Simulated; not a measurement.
# SrHfO3 (I4/mcm): the equilibrium volume

At what volume is SrHfO3 (I4/mcm) free of pressure?

Program: an electronic-structure code. Level of theory: DFT PBE, scalar-relativistic, plane waves, PAW. These are calculated values, not measurements.

3 further runs of the same task are left out: 3 set aside as unsound or not needed.

**1. The starting structure**

The structure is tetragonal, space group I4/mcm (No. 140). The conventional cell has a = 5.728 Å, b = 5.728 Å, c = 8.266 Å, α = 90.00°, β = 90.00°, γ = 90.00°. Around Sr (site symmetry -42m) lie 8 O at 2.62 to 2.86 Å. Hf (site symmetry 4/m) is surrounded by 6 O at 2.07 Å. Around O (site symmetry m2m) lie 2 Hf at 2.07 Å and 2 Sr at 2.62 Å. O (site symmetry 422) has 2 Hf at 2.07 Å and 4 Sr at 2.86 Å as nearest neighbours.

Coordinates:

```xyz
10
Lattice="-2.8640 2.8640 4.1329 2.8640 -2.8640 4.1329 2.8640 2.8640 -4.1329" Properties=species:S:1:pos:R:3 pbc="T T T"
Sr    2.8640    0.0000    2.0665
Sr    0.0000    2.8640    2.0665
Hf    0.0000    0.0000    4.1329
Hf    0.0000    0.0000    0.0000
O     1.1365    4.0005    0.0000
O     1.7275    1.1365    0.0000
O     1.1365    1.7275    4.1329
O     1.7275   -1.1365    4.1329
O     0.0000    0.0000    6.1994
O     0.0000    0.0000    2.0665
```

**2. At the starting volume (PBE, 4×4×4 mesh)**

File input.yaml:

```yaml
crystal:
  lattice:
    - [-2.86398873, 2.86398873, 4.13293602]
    - [2.86398873, -2.86398873, 4.13293602]
    - [2.86398873, 2.86398873, -4.13293602]
  atoms:
    - { symbol: Sr, position: [0.25, 0.75, 0.5] }
    - { symbol: Sr, position: [0.75, 0.25, 0.5] }
    - { symbol: Hf, position: [0.5, 0.5, 0.0] }
    - { symbol: Hf, position: [0.0, 0.0, 0.0] }
    - { symbol: O, position: [0.69841257, 0.19841257, 0.89682514] }
    - { symbol: O, position: [0.19841257, 0.30158743, 0.5] }
    - { symbol: O, position: [0.80158743, 0.69841257, 0.5] }
    - { symbol: O, position: [0.30158743, 0.80158743, 0.10317486] }
    - { symbol: O, position: [0.75, 0.75, 0.0] }
    - { symbol: O, position: [0.25, 0.25, 0.0] }
basis:
  ecutwfc: 420
kpoints:
  mp_grid: { grid: [4, 4, 4] }
hamiltonian:
  xc: pbe
scf:
  occupations: { method: gaussian, width: 0.1 }
output:
  forces: true
  stress: true
  eigenvalues: true
```

On the command line:

```console
$ dft run input.yaml --threads 8 --pin off --max-ram 16384MiB --backend cpu --events-out ev --progress --plain --runs-dir out
```

Further steps of the session: Full relaxation.

**Question.** What will these runs give? Wanted: volume; pressure; conventional cell; gap on the mesh.

The runs gave:

| quantity | value |
| --- | --- |
| volume | 13.988 Å³/atom |
| pressure | 0.01 GPa |
| conventional cell | a = 5.788 Å, b = 5.788 Å, c = 8.350 Å, α = 90.00°, β = 90.00°, γ = 90.00° |
| gap on the mesh | 4.12 eV |

What this shows: Over the 2 runs shown the cell moved from 13.56 to 13.99 Å³/atom, a change of +3.2 %, where the pressure is zero within 0.01 GPa. Spin–orbit coupling is left out, though the cell holds Hf; in elements this heavy it can shift levels and gaps by tenths of an eV.

The gaps are Kohn-Sham values of a semilocal functional, not quasiparticle or optical gaps. Such gaps usually fall short of the measured ones.

Wall-clock times with 10 atoms in the input: PBE single point, 1.4 s; PBE cell relaxation, 25 s. They ran on 8 threads of Arm Neoverse V1. The times give a sense of scale, and aren't a controlled comparison. The hosts were shared with other jobs. The program was a development build.
